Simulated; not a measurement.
LuBi:

```
Bi Lu
1.0
     0.00000    3.10197    3.10197
     3.10197    0.00000    3.10197
     3.10197    3.10197    0.00000
Bi Lu
1 1
Direct
  0.00000 0.00000 0.00000
  0.50000 0.50000 0.50000
```

The cell comes from a database or a generator and needn't be the stable form of this composition.

Base run:

```yaml
Program: an electronic-structure code
Functional: LDA
Potentials_or_basis: all-electron LAPW, scalar-relativistic
Cutoff: 216 eV (chosen from the basis error)
Basis_error_allowed: 0.001 eV/atom
k_mesh: 8 × 8 × 8
Occupations: fermi-dirac, width 0.05 eV
Spin: no spin polarisation
```

Its results: pressure -3.9 GPa.

Task: The run is repeated on the same cell with these changes: functional from LDA to PBEsol. What comes out?

Result: Pressure -1.9 GPa.

PBEsol binds less tightly than LDA, so the same cell stands under more pressure.

Wall time of the runs with 2 atoms in the input: LDA band structure, 26 s; PBEsol band structure, 27 s. They ran on one thread of Arm Neoverse V2. Each time covers all that its run computed. The hosts were shared, and the program was a development build.
